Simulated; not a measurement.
HgS:

```
CELL_PARAMETERS angstrom
0.00000 2.79076 2.79076
2.79076 0.00000 2.79076
2.79076 2.79076 0.00000
ATOMIC_POSITIONS crystal
Hg 0.00000 0.00000 0.00000
S 0.50000 0.50000 0.50000
```

Measurements of this composition are mostly on another form, of space group No. 152.

Base run:

| Item | Value |
| --- | --- |
| Program | unnamed code |
| Functional | r2SCAN |
| Potentials or basis | all-electron LAPW, scalar-relativistic |
| Cutoff | 202 eV (chosen from the basis error) |
| Basis error allowed | 0.001 eV/atom |
| k mesh | 8 × 8 × 8 |
| Occupations | fermi-dirac, width 0.05 eV |
| Spin | no spin polarisation |

Its results: pressure -2.5 GPa.

After a change of settings the same cell gave: pressure 4.8 GPa. Which change was it?
A. functional from r2SCAN to RPBE
B. functional from r2SCAN to PBE; occupations from fermi-dirac, width 0.05 eV to gaussian, width 0.027 eV
C. functional from r2SCAN to PBEsol
D. functional from r2SCAN to BLYP

D.

Run times: 8 timed runs behind this (inputs of 2 atoms) needed 5.3 to 12 s of wall time each (median 7.3 s), on one thread of Arm Neoverse V2. The hosts were shared with other jobs. The program was a development build.
